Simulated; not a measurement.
# Na2Te (Fm-3m): settings compared

The runs below take Na2Te through band structure, single point, equation of state, with LDA, PBEsol, r2SCAN.

Program: an electronic-structure code. These are calculated values, not measurements. Logs are shortened: lines on timing, memory, paths and dates and some standing lists are left out, and cuts for length are marked.

### 1 The crystal as given

It takes space group Fm-3m (No. 225, cubic). Conventional cell: a = 7.314 Å, b = 7.314 Å, c = 7.314 Å, α = 90.00°, β = 90.00°, γ = 90.00°. Te (site symmetry m-3m) has 8 Na at 3.17 Å as nearest neighbours. Na (site symmetry -43m) has 4 Te at 3.17 Å as nearest neighbours.

### 2 Band structure, LDA

File input.yaml:

```yaml
crystal:
  lattice:
    - [0.0, 3.657, 3.657]
    - [3.657, 0.0, 3.657]
    - [3.657, 3.657, 0.0]
  atoms:
    - { symbol: Te, position: [0.0, 0.0, 0.0] }
    - { symbol: Na, position: [0.75, 0.75, 0.75] }
    - { symbol: Na, position: [0.25, 0.25, 0.25] }
hamiltonian:
  xc: lda
  pseudopotentials: { kind: paw }
kpoints:
  mp_grid: { grid: [6, 6, 6] }
  band_path:
    path:
      - [[0.0, 0.0, 0.0], [0.5, 0.0, 0.5], [0.5, 0.25, 0.75], [0.375, 0.375, 0.75], [0.0, 0.0, 0.0], [0.5, 0.5, 0.5], [0.625, 0.25, 0.625], [0.5, 0.25, 0.75], [0.5, 0.5, 0.5], [0.375, 0.375, 0.75]]
      - [[0.625, 0.25, 0.625], [0.5, 0.0, 0.5]]
    npoints: 14
scf:
  occupations: { method: fermi_dirac, width: 0.05 }
  n_extra_bands: 7
output:
  forces: true
  stress: true
  eigenvalues: true
  fatbands: true
```

Potentials or basis: built-in PAW.

Command:

```console
$ dft run input.yaml --threads 2 --pin off --max-ram 5632MiB --backend cpu --events-out ev --progress --plain --runs-dir out
```

The program printed:

```text
Warning: RAYON_NUM_THREADS=2 ignored (pool sized by the plan → 2); use --threads N
scf.n_extra_bands = 7 over 17 filled bands (N_el = 34.0): the run solves 24 bands
Engine: dft, aarch64-unknown-linux-gnu
Pseudopotentials: kind: paw
Pseudopotential: Te, paw, valence charge 16, recommended cutoff 420 eV (normal), Te.paw
Pseudopotential: Na, paw, valence charge 9, recommended cutoff 420 eV (normal), Na.paw
Functional definition: SPW92
  exchange = slater_x
  correlation = pw_c
Crystal: 3 atoms, lattice volume = 97.815 Å³
Basis set: ecut = 420 eV, 1917 PW (Γ)
Bands: 24, of which v1, the nominal top of the filled ones, is band 17 counted from 1 (16 counted from 0)
Symmetry: 48 space group operations
Space group: Fm-3m (ITA 225), of the structure as read, at distance tolerance 4.6e-5 Å
k-points: 16 of 216
Non-local potential: Te, projectors of the file, l = 0: 2, l = 1: 2, l = 2: 2, l = 3: 2
Non-local potential: Na, projectors of the file, l = 0: 3, l = 1: 2, l = 2: 1
PAW form: soft (Blöchl's): semilocal exchange-correlation on the pseudo side does not see the compensation charge
PAW frozen core: Te, regenerated for the run's functional, and the local potential with it (the file was generated under x = pbe(κ = 0.804, μ = 0.2195149727645171), c = pbe(β = 0.06672455060314922))
PAW frozen core: Na, regenerated for the run's functional, and the local potential with it (the file was generated under x = pbe(κ = 0.804, μ = 0.2195149727645171), c = pbe(β = 0.06672455060314922))
PAW one-centre angular grid: Te, 590 points (default); XC on 64 Gauss nodes
PAW one-centre angular grid: Na, 110 points (default); XC on 64 Gauss nodes
Initial density: superposition of atomic densities (neutral atoms: chi_scale 0, normalization atom), corrected by the library's trained network
Initial wavefunctions: pseudopotential atomic-orbital guess
Functional: x = slater, c = lda
SCF iter   1: F=—  HF=-9763.165734 eV  |F-HF|=—  |Δ(HF+E_count)|=         —  Δρ=5.55e-3  dr2=1.38e-2  ethr=1.77e-3  ⟨swp⟩=6.2  Hψ=1860  notcnv=0  defer=2
preconditioner: auto → none  [insulator: Δε(μ)=1.822 eV  Ē_g=9.386 eV  σ=0.050 eV  W_gap=1.00  n_scr=14 (ndim 8)  ℏωp=10.6 eV  f_vac=0.164  D(μ)=0.00/eV (n_scr^D=0)  ε∞_Penn≈2.3]
SCF iter   2: F=—  HF=-9763.155743 eV  |F-HF|=—  |Δ(HF+E_count)|=   9.99e-3  Δρ=1.57e-3  dr2=1.30e-3  ethr=4.06e-5  ⟨swp⟩=2.0  Hψ=852  notcnv=0  defer=23
SCF iter   3: F=—  HF=-9763.155498 eV  |F-HF|=—  |Δ(HF+E_count)|=   2.45e-4  Δρ=4.54e-4  dr2=1.33e-4  ethr=3.81e-6  ⟨swp⟩=2.6  Hψ=623  notcnv=0  defer=23
SCF iter   4: F=—  HF=-9763.155490 eV  |F-HF|=—  |Δ(HF+E_count)|=   8.55e-6  Δρ=1.18e-4  dr2=3.50e-5  ethr=3.92e-7  ⟨swp⟩=2.8  Hψ=497  notcnv=0  defer=23
SCF iter   5: F=—  HF=-9763.155476 eV  |F-HF|=—  |Δ(HF+E_count)|=   1.41e-5  Δρ=8.17e-6  dr2=1.10e-7  ethr=1.03e-7  ⟨swp⟩=2.2  Hψ=509  notcnv=0  defer=23
SCF iter   6: F=-9763.155476 eV  HF=-9763.155476 eV  |F-HF|=3.54e-9  |Δ(HF+E_count)|=   3.44e-8  Δρ=2.47e-6  dr2=3.10e-9  ethr=2.94e-10  ⟨swp⟩=8.9  Hψ=1793  notcnv=0
SCF 1 converged in 6 iterations: F = -9763.155476 eV  dr2 = 3.10e-9
NSCF: frozen V_eff on 142 k-points
SCF converged after 6 iterations
Free energy (F): -9763.155476 eV
Harris-Foulkes:  -9763.155476 eV  (|F-HF|=3.54e-9)
Internal energy: -9763.155476 eV  (E = F + TS)
E sigma→0 (E₀):  -9763.155476 eV
Fermi energy:    3.467683 eV
--- Per-component energies (eV) ---
  E_band       = -761.900594
  E_kinetic    = 423.367317
  E_local      = -4356.923042  (includes V_loc(G=0)·N_el)
  E_nonlocal   = -70.987670
  E_hartree    = 1955.723068
  E_xc         = -200.145146
  E_vxc        = -204.194395  (∫ρ·V_xc dr)
  E_paw        = -5000.110440  (= ΣΔE_a)
  E_vpaw       = -464.607168  (= ΣTr[D̂ρ^β])
  E_aug_tail   = -0.000176  (compensation charges beyond the density's cutoff)
  E_ewald      = -2515.039828
  E_core_change = 0.960441  (= ΣΔE_core)
  E_smearing   = -0.000000  (= −TS)
  E_closure    = -0.000000  (closes the sum)
  Σ components = -9763.155476   (vs F -9763.155476, Δ=0.00e0)
--- Forces (eV/Å), atoms counted from 1 ---
  atom   1  Te    -0.00000000     0.00000000     0.00000000
  atom   2  Na    -0.00000000     0.00000000    -0.00000000
  atom   3  Na     0.00000000     0.00000000    -0.00000000
  max |Σ_I F_I| component: 1.62e-17 eV/Å
--- Stress (GPa, compression-positive) ---
       -1.604964       0.000000       0.000000
        0.000000      -1.604964       0.000000
        0.000000      -0.000000      -1.604964
  P = ⅓ Tr σ = -1.6050 GPa (-16.050 kbar)
--- Band table (eV; the first three rows and the last of 16) ---
  k-point 0: bands = ["-48.0042", "-48.0014", "-32.0756", "-32.0756", "-32.0756", "-32.0697", "-32.0697", "-20.5202", "-20.5202", "-20.5202", "-20.5013", "-20.5013", "-20.5013", "-6.7752", "2.4854", "2.4854", "2.4854", "4.3202", "8.0968", "8.0968", "8.0968", "10.0028", "10.0028", "11.1762"]
  k-point 1: bands = ["-48.0040", "-48.0016", "-32.0756", "-32.0756", "-32.0756", "-32.0696", "-32.0696", "-20.5194", "-20.5190", "-20.5190", "-20.5030", "-20.5026", "-20.5026", "-6.7233", "1.7992", "2.4326", "2.4326", "5.0764", "7.8736", "8.2584", "8.2584", "9.4610", "9.4610", "10.5896"]
  k-point 2: bands = ["-48.0035", "-48.0021", "-32.0756", "-32.0756", "-32.0755", "-32.0696", "-32.0696", "-20.5168", "-20.5157", "-20.5157", "-20.5072", "-20.5062", "-20.5062", "-6.6146", "0.9779", "2.3346", "2.3346", "5.7081", "8.0481", "8.0481", "8.0923", "10.0753", "10.0753", "10.2173"]
  k-point 15: bands = ["-48.0030", "-48.0025", "-32.0755", "-32.0755", "-32.0755", "-32.0697", "-32.0696", "-20.5274", "-20.5249", "-20.5177", "-20.5050", "-20.4981", "-20.4972", "-6.4863", "1.0163", "1.5417", "1.7857", "6.1055", "7.2326", "8.6402", "8.9050", "10.7769", "11.3693", "12.4508"]
```

Run time: 6.9 s. Hardware: 2 threads of Arm Neoverse V1, shared host; peak memory 0.4 GiB.

What came out:

| Item | Value |
| --- | --- |
| Free energy | -9763.1555 eV |
| Pressure | -1.6 GPa |
| Band gap on the k mesh | 1.83 eV, direct |
| Band gap along the path | 1.83 eV, direct |

Levels at the corners of the path, in eV from the valence-band top:
```tsv
point	band 14	band 15	band 16	band 17	band 18	band 19	band 20	band 21
Γ	-9.26	0.00	0.00	0.00	1.83	5.61	5.61	5.61
X	-8.97	-1.68	-0.60	-0.60	2.93	3.97	7.48	8.07
W	-8.97	-1.23	-1.23	-0.73	4.01	5.54	5.54	5.55
K	-8.98	-1.44	-1.12	-0.47	3.50	4.84	6.55	6.90
Γ	-9.26	0.00	0.00	0.00	1.83	5.61	5.61	5.61
L	-9.04	-1.82	-0.20	-0.20	3.27	5.37	5.37	5.85
U	-8.98	-1.44	-1.12	-0.47	3.50	4.84	6.55	6.90
W	-8.97	-1.23	-1.23	-0.73	4.01	5.54	5.54	5.55
L	-9.04	-1.82	-0.20	-0.20	3.27	5.37	5.37	5.85
K	-8.98	-1.44	-1.12	-0.47	3.50	4.84	6.55	6.90
U	-8.98	-1.44	-1.12	-0.47	3.50	4.84	6.55	6.90
X	-8.97	-1.68	-0.60	-0.60	2.93	3.97	7.48	8.07
```

Caveat: spin-orbit coupling is left out, which moves the levels of the heavy elements; the PAW data sets come from PBE, with cores solved anew for the run's functional, which leaves a small shift of forces and pressure.

### 3 Band structure, PBEsol

input.yaml, as its differences from that of step 2:

```diff
@@ -10,3 +10,3 @@
 hamiltonian:
-  xc: lda
+  xc: pbesol
   pseudopotentials: { kind: paw }
@@ -26,2 +26,6 @@
   eigenvalues: true
-  fatbands: true
+  fatbands: false
+  write_density: true
+  write_potential: true
+  elf: true
+  volumetric_format: npy
```

Potentials or basis: built-in PAW.

Command:

```console
$ dft run input.yaml --threads 2 --pin off --max-ram 5632MiB --backend cpu --events-out ev --progress --plain --runs-dir out
```

It took 4.7 s on 2 threads of Arm Neoverse V1, shared host; peak memory 0.43 GiB.

Results (log left out):

```yaml
Free_energy: -9855.9561 eV
Pressure: -0.5 GPa
Band_gap_on_the_k_mesh: 1.95 eV, direct
Band_gap_along_the_path: 1.95 eV, direct
```

Levels at the corners of the path, in eV from the valence-band top:
```tsv
point	band 14	band 15	band 16	band 17	band 18	band 19	band 20	band 21
Γ	-9.19	0.00	0.00	0.00	1.95	5.67	5.67	5.67
X	-8.90	-1.66	-0.59	-0.59	2.95	4.09	7.63	8.15
W	-8.90	-1.21	-1.21	-0.73	4.02	5.62	5.65	5.65
K	-8.90	-1.42	-1.10	-0.47	3.54	4.93	6.67	6.98
Γ	-9.19	0.00	0.00	0.00	1.95	5.67	5.67	5.67
L	-8.97	-1.80	-0.19	-0.19	3.40	5.41	5.41	5.87
U	-8.90	-1.42	-1.10	-0.47	3.54	4.93	6.67	6.98
W	-8.90	-1.21	-1.21	-0.73	4.02	5.62	5.65	5.65
L	-8.97	-1.80	-0.19	-0.19	3.40	5.41	5.41	5.87
K	-8.90	-1.42	-1.10	-0.47	3.54	4.93	6.67	6.98
U	-8.90	-1.42	-1.10	-0.47	3.54	4.93	6.67	6.98
X	-8.90	-1.66	-0.59	-0.59	2.95	4.09	7.63	8.15
```

Caveat: spin-orbit coupling is left out, which moves the levels of the heavy elements; the PAW data sets come from PBE, with cores solved anew for the run's functional, which leaves a small shift of forces and pressure.

### 4 Band structure, r2SCAN

input.yaml, as its differences from that of step 3:

```diff
@@ -10,3 +10,3 @@
 hamiltonian:
-  xc: pbesol
+  xc: r2scan
   pseudopotentials: { kind: paw }
@@ -27,5 +27 @@
   fatbands: false
-  write_density: true
-  write_potential: true
-  elf: true
-  volumetric_format: npy
```

Command:

```console
$ dft run input.yaml --threads 2 --pin off --max-ram 5632MiB --backend cpu --events-out ev --progress --plain --runs-dir out
```

It took 9.2 s on 2 threads of Arm Neoverse V1, shared host; peak memory 0.62 GiB.

Results (log left out):

| Property | Result |
| --- | --- |
| Free energy | -9975.4339 eV |
| Pressure | -0.3 GPa |
| Band gap on the k mesh | 2.63 eV, direct |
| Band gap along the path | 2.63 eV, direct |

Levels at the corners of the path, in eV from the valence-band top:
| point | band 15 | band 16 | band 17 | band 18 | band 19 | band 20 |
| --- | --- | --- | --- | --- | --- | --- |
| Γ | 0.00 | 0.00 | 0.00 | 2.63 | 6.29 | 6.29 |
| X | -1.61 | -0.59 | -0.59 | 3.39 | 4.75 | 8.52 |
| W | -1.17 | -1.17 | -0.71 | 4.45 | 6.26 | 6.34 |
| K | -1.37 | -1.07 | -0.46 | 4.01 | 5.57 | 7.43 |
| Γ | 0.00 | 0.00 | 0.00 | 2.63 | 6.29 | 6.29 |
| L | -1.76 | -0.19 | -0.19 | 4.11 | 5.95 | 5.95 |
| U | -1.37 | -1.07 | -0.46 | 4.01 | 5.57 | 7.43 |
| W | -1.17 | -1.17 | -0.71 | 4.45 | 6.26 | 6.34 |
| L | -1.76 | -0.19 | -0.19 | 4.11 | 5.95 | 5.95 |
| K | -1.37 | -1.07 | -0.46 | 4.01 | 5.57 | 7.43 |
| U | -1.37 | -1.07 | -0.46 | 4.01 | 5.57 | 7.43 |
| X | -1.61 | -0.59 | -0.59 | 3.39 | 4.75 | 8.52 |

Caveat: spin-orbit coupling is left out, which moves the levels of the heavy elements; the PAW data sets come from PBE, with cores solved anew for the run's functional, which leaves a small shift of forces and pressure. r2SCAN opens gaps a little over a GGA but as a rule still falls short of measured ones.

### 5 Single point, LDA, 30.65 Å³/atom (volume scaled by 0.94)

File input.yaml:

```yaml
crystal:
  lattice:
    - [0.0, 3.5823463996, 3.5823463996]
    - [3.5823463996, 0.0, 3.5823463996]
    - [3.5823463996, 3.5823463996, 0.0]
  atoms:
    - { symbol: Te, position: [0.0, 0.0, 0.0] }
    - { symbol: Na, position: [0.75, 0.75, 0.75] }
    - { symbol: Na, position: [0.25, 0.25, 0.25] }
hamiltonian:
  xc: lda
  pseudopotentials: { kind: paw }
kpoints:
  mp_grid: { grid: [6, 6, 6] }
scf:
  occupations: { method: fermi_dirac, width: 0.05 }
output:
  forces: true
  stress: true
  eigenvalues: true
```

Command:

```console
$ dft run input.yaml --threads 2 --pin off --max-ram 5632MiB --backend cpu --events-out ev --progress --plain --runs-dir out
```

Run time: 1 s. Hardware: 2 threads of Arm Neoverse V1, shared host; peak memory 0.32 GiB.

The run converged. Its results:

```yaml
Free_energy: -9763.1949 eV
Pressure: -0.5 GPa
Band_gap_on_the_k_mesh: 2.00 eV, direct
```

Caveat: spin-orbit coupling is left out, which moves the levels of the heavy elements; the PAW data sets come from PBE, with cores solved anew for the run's functional, which leaves a small shift of forces and pressure.

### 6 Single point, LDA, 31.30 Å³/atom (volume scaled by 0.96)

input.yaml, as its differences from that of step 5:

```diff
@@ -2,5 +2,5 @@
   lattice:
-    - [0.0, 3.5823463996, 3.5823463996]
-    - [3.5823463996, 0.0, 3.5823463996]
-    - [3.5823463996, 3.5823463996, 0.0]
+    - [0.0, 3.6075750223, 3.6075750223]
+    - [3.6075750223, 0.0, 3.6075750223]
+    - [3.6075750223, 3.6075750223, 0.0]
   atoms:
@@ -20 +20,5 @@
   eigenvalues: true
+  write_density: true
+  write_potential: true
+  elf: true
+  volumetric_format: npy
```

Potentials or basis: built-in PAW.

Command:

```console
$ dft run input.yaml --threads 2 --pin off --max-ram 5632MiB --backend cpu --events-out ev --progress --plain --runs-dir out
```

It took 1.3 s on 2 threads of Arm Neoverse V1, shared host; peak memory 0.33 GiB.

It converged, with:

```yaml
Free_energy: -9763.1864 eV
Pressure: -0.9 GPa
Band_gap_on_the_k_mesh: 1.94 eV, direct
```

Caveat: spin-orbit coupling is left out, which moves the levels of the heavy elements; the PAW data sets come from PBE, with cores solved anew for the run's functional, which leaves a small shift of forces and pressure.

### 7 Single point, LDA, 31.95 Å³/atom (volume scaled by 0.98)

input.yaml, as its differences from that of step 6:

```diff
@@ -2,5 +2,5 @@
   lattice:
-    - [0.0, 3.6075750223, 3.6075750223]
-    - [3.6075750223, 0.0, 3.6075750223]
-    - [3.6075750223, 3.6075750223, 0.0]
+    - [0.0, 3.6324556363, 3.6324556363]
+    - [3.6324556363, 0.0, 3.6324556363]
+    - [3.6324556363, 3.6324556363, 0.0]
   atoms:
@@ -20,5 +20 @@
   eigenvalues: true
-  write_density: true
-  write_potential: true
-  elf: true
-  volumetric_format: npy
```

Command:

```console
$ dft run input.yaml --threads 2 --pin off --max-ram 5632MiB --backend cpu --events-out ev --progress --plain --runs-dir out
```

Run time: 1 s. Hardware: 2 threads of Arm Neoverse V1, shared host; peak memory 0.32 GiB.

Results (log left out):

| Item | Value |
| --- | --- |
| Free energy | -9763.1731 eV |
| Pressure | -1.3 GPa |
| Band gap on the k mesh | 1.89 eV, direct |

Caveat: spin-orbit coupling is left out, which moves the levels of the heavy elements; the PAW data sets come from PBE, with cores solved anew for the run's functional, which leaves a small shift of forces and pressure.

### 8 Single point, LDA, 32.60 Å³/atom

input.yaml, as its differences from that of step 7:

```diff
@@ -2,5 +2,5 @@
   lattice:
-    - [0.0, 3.6324556363, 3.6324556363]
-    - [3.6324556363, 0.0, 3.6324556363]
-    - [3.6324556363, 3.6324556363, 0.0]
+    - [0.0, 3.657, 3.657]
+    - [3.657, 0.0, 3.657]
+    - [3.657, 3.657, 0.0]
   atoms:
```

Command:

```console
$ dft run input.yaml --threads 2 --pin off --max-ram 5632MiB --backend cpu --events-out ev --progress --plain --runs-dir out
```

Wall time 1.1 s (2 threads of Arm Neoverse V1, shared host); peak memory 0.32 GiB.

It converged, with:

| Property | Result |
| --- | --- |
| Free energy | -9763.1555 eV |
| Pressure | -1.6 GPa |
| Band gap on the k mesh | 1.83 eV, direct |

Caveat: spin-orbit coupling is left out, which moves the levels of the heavy elements; the PAW data sets come from PBE, with cores solved anew for the run's functional, which leaves a small shift of forces and pressure.

### 9 Single point, LDA, 33.26 Å³/atom (volume scaled by 1.02)

input.yaml, as its differences from that of step 8:

```diff
@@ -2,5 +2,5 @@
   lattice:
-    - [0.0, 3.657, 3.657]
-    - [3.657, 0.0, 3.657]
-    - [3.657, 3.657, 0.0]
+    - [0.0, 3.6812192489, 3.6812192489]
+    - [3.6812192489, 0.0, 3.6812192489]
+    - [3.6812192489, 3.6812192489, 0.0]
   atoms:
@@ -20 +20,5 @@
   eigenvalues: true
+  write_density: true
+  write_potential: true
+  elf: true
+  volumetric_format: npy
```

Potentials or basis: built-in PAW.

Command:

```console
$ dft run input.yaml --threads 2 --pin off --max-ram 5632MiB --backend cpu --events-out ev --progress --plain --runs-dir out
```

Run time: 1.4 s. Hardware: 2 threads of Arm Neoverse V1, shared host; peak memory 0.33 GiB.

Results (log left out):

| Property | Result |
| --- | --- |
| Free energy | -9763.1340 eV |
| Pressure | -1.9 GPa |
| Band gap on the k mesh | 1.79 eV, direct |

Caveat: spin-orbit coupling is left out, which moves the levels of the heavy elements; the PAW data sets come from PBE, with cores solved anew for the run's functional, which leaves a small shift of forces and pressure.

### 10 Single point, LDA, 33.91 Å³/atom (volume scaled by 1.04)

input.yaml, as its differences from that of step 9:

```diff
@@ -2,5 +2,5 @@
   lattice:
-    - [0.0, 3.6812192489, 3.6812192489]
-    - [3.6812192489, 0.0, 3.6812192489]
-    - [3.6812192489, 3.6812192489, 0.0]
+    - [0.0, 3.7051239398, 3.7051239398]
+    - [3.7051239398, 0.0, 3.7051239398]
+    - [3.7051239398, 3.7051239398, 0.0]
   atoms:
```

Command:

```console
$ dft run input.yaml --threads 2 --pin off --max-ram 5632MiB --backend cpu --events-out ev --progress --plain --runs-dir out
```

Wall time 1.4 s (2 threads of Arm Neoverse V1, shared host); peak memory 0.33 GiB.

It converged, with:

```
Free energy            : -9763.1092 eV
Pressure               : -2.2 GPa
Band gap on the k mesh : 1.74 eV, direct
```

Caveat: spin-orbit coupling is left out, which moves the levels of the heavy elements; the PAW data sets come from PBE, with cores solved anew for the run's functional, which leaves a small shift of forces and pressure.

### 11 Single point, LDA, 34.56 Å³/atom (volume scaled by 1.06)

input.yaml, as its differences from that of step 10:

```diff
@@ -2,5 +2,5 @@
   lattice:
-    - [0.0, 3.7051239398, 3.7051239398]
-    - [3.7051239398, 0.0, 3.7051239398]
-    - [3.7051239398, 3.7051239398, 0.0]
+    - [0.0, 3.7287240916, 3.7287240916]
+    - [3.7287240916, 0.0, 3.7287240916]
+    - [3.7287240916, 3.7287240916, 0.0]
   atoms:
@@ -20,5 +20 @@
   eigenvalues: true
-  write_density: true
-  write_potential: true
-  elf: true
-  volumetric_format: npy
```

Command:

```console
$ dft run input.yaml --threads 2 --pin off --max-ram 5632MiB --backend cpu --events-out ev --progress --plain --runs-dir out
```

It took 1.1 s on 2 threads of Arm Neoverse V1, shared host; peak memory 0.33 GiB.

The run converged. Its results:

```yaml
Free_energy: -9763.0813 eV
Pressure: -2.4 GPa
Band_gap_on_the_k_mesh: 1.69 eV, direct
```

Caveat: spin-orbit coupling is left out, which moves the levels of the heavy elements; the PAW data sets come from PBE, with cores solved anew for the run's functional, which leaves a small shift of forces and pressure.

### 12 Equation of state, LDA

Potentials or basis: built-in PAW.

This step only gathers the single runs of the series.

Results:

```yaml
Equilibrium_volume: "29.98 Å³/atom (rough: see the caveat)"
Bulk_modulus: 23 GPa (rough)
```

Energy against volume, from the lowest point:
| volume (Å³/atom) | energy (meV/atom) |
| --- | --- |
| 30.649 | 0.00 |
| 31.301 | 2.84 |
| 31.953 | 7.27 |
| 32.605 | 13.15 |
| 33.257 | 20.29 |
| 33.909 | 28.57 |
| 34.561 | 37.86 |

Caveat: the minimum lies near or beyond the end of the volumes run. Spin-orbit coupling is left out, which matters for the levels of Te.

### 13 Overview

| task | level | cutoff (eV) | points for each segment of the path | gap on the mesh (eV) | pressure (GPa) |
| --- | --- | --- | --- | --- | --- |
| band structure | LDA | 420 | 14 | 1.83 | -1.6 |
| band structure | PBEsol | 420 | 14 | 1.95 | -0.5 |
| band structure | r2SCAN | 500 | 14 | 2.63 | -0.3 |
| equation of state | LDA | 420 | - | - | - |

Alike in all rows: potentials or basis built-in PAW; no spin polarisation; cell as given; k mesh 6 × 6 × 6; smearing fermi-dirac 0.05 eV.

On the cell as given the gap runs from 1.83 eV (LDA) to 2.63 eV (r2SCAN). The pressure there spans -1.6 GPa (LDA) to -0.3 GPa (r2SCAN); a positive pressure means that this level wants a larger cell, a negative one a smaller.

Caveats: spin-orbit coupling is left out, which moves the levels of the heavy elements (some runs); the PAW data sets come from PBE, with cores solved anew for the run's functional, which leaves a small shift of forces and pressure (some runs); the minimum lies near or beyond the end of the volumes run (some runs).

Absolute energies hang on the potentials; compare differences alone.
